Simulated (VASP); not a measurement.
Write the native input for VASP 6.6.1 that does the following.

```yaml
Task: single point
Functional: PBE
Dispersion: D3(BJ)
Potentials_or_basis: VASP PAW PBE potentials, release 64 (In_d, Ag)
Cutoff: 520 eV
k_mesh: 4 × 4 × 4
Occupations: gaussian, width 0.1 eV
Spin: no spin polarisation
Dipole_correction: no
Further_INCAR_settings: ALGO = Normal; EDIFF = 1e-06; NBANDS = 31
```

The structure of InAg3 lies in POSCAR:

```
InAg3
1.0
    4.1870446200      0.0000000000      0.0000000000
    0.0000000000      4.1870446200      0.0000000000
    0.0000000000      0.0000000000      4.1870446200
In Ag
1 3
Direct
    0.0000000000      0.0000000000      0.0000000000
    0.0000000000      0.5000000000      0.5000000000
    0.5000000000      0.5000000000      0.0000000000
    0.5000000000      0.0000000000      0.5000000000
```

The cell comes from a database or a generator and needn't be the stable form of this composition.

These files were run (other wordings do the same):

INCAR

```
SYSTEM = InAg3
PREC = Accurate
ENCUT = 520
EDIFF = 1E-6
ISMEAR = 0
SIGMA = 0.1
LREAL = .FALSE.
LASPH = .TRUE.
NELM = 80
ALGO = Normal
ISIF = 2
LWAVE = .FALSE.
LCHARG = .TRUE.
GGA = PE
IVDW = 12
LELF = .TRUE.
LVHAR = .TRUE.
NBANDS = 31
```

KPOINTS

```
regular mesh
0
G
  4 4 4
  0 0 0
```

Potentials or basis: VASP PAW PBE potentials, release 64 (In_d, Ag).

The run is started by

```sh
$ cat potpaw_PBE.64/In_d/POTCAR potpaw_PBE.64/Ag/POTCAR > POTCAR
$ mpirun -np 1 vasp_std > vasp.out
```

Results of the run:

```yaml
Pressure: -1.4 GPa
Band_gap_on_the_k_mesh: none (metal or under the smearing width)
Dispersion_energy_per_atom: -0.531 eV
```

Caveat: the k mesh is coarse (spacing up to 0.38 Å⁻¹), so the values aren't converged; pairwise dispersion overbinds metals, which lowers pressure and volume.

It took 16 s on 1 thread of Intel(R) Xeon(R) Platinum 8559C (Emerald Rapids), with other jobs on the host, peak memory 0.18 GiB.
